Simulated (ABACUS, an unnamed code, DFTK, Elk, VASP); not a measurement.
Equation of state of Cs under PBE

It takes space group Im-3m (No. 229, cubic). Conventional cell: a = 6.257 Å, b = 6.257 Å, c = 6.257 Å, α = 90.00°, β = 90.00°, γ = 90.00°.

The cell was scaled at fixed shape and fractions and run with VASP, PBE PAW files Cs_sv, 520 eV; PBE, k mesh 6 × 6 × 6 on the cell of 1 atom, fermi-dirac occupations of 0.05 eV, no spin polarisation, no spin-orbit coupling. Energies are those that the program minimises, any entropy of the smearing included. For a metal such a mesh isn't converged to the digits shown.

```tsv
V (Å³/atom)	energy over the lowest row (meV/atom)
115.1282	0.288
117.5778	0.000
120.0273	0.322
122.4768	1.203
124.9264	?
127.3759	4.433
129.8254	6.699
```

Task: Fit the third-order Birch-Murnaghan form, give V0, B0 and B′, and predict the energy left open.

Result: With y = (V0/V)^(2/3), E = E0 + (9 V0 B0/16) [(y - 1)³ B′ + (y - 1)² (6 - 4y)]. Least squares through the rows shown give V0 = 117.4694 Å³/atom, E0 = -0.001 meV, B0 = 1.924 GPa (1 eV/Å³ = 160.218 GPa) and B′ = 3.55, with a largest miss of 0.002 meV. At V = 124.9264 the form with these constants gives 2.587 meV; the run gave 2.586 meV an atom. Other set-ups at this level, from all their volumes (Å³/atom, GPa): ABACUS, PseudoDojo NC SR 0.4.1 PBE standard, plane waves: V0 117.372, B0 1.921; the unnamed code, unnamed-code PAW (earlier soft set): V0 117.417, B0 1.92; DFTK, PseudoDojo SR PBE 0.4.1 standard (PBE): V0 117.359, B0 1.922; Elk, all-electron APW+lo, large basis: V0 117.463, B0 1.935.

Run times:

- unnamed code: 7.4 s of wall time on 1 thread of an Intel Xeon at 2.3 GHz.

Each run was timed once on a shared host, so it is rough. The unnamed code's time covers its whole scan over volumes. A time includes anything else that the run computed. The unnamed code was a development build.
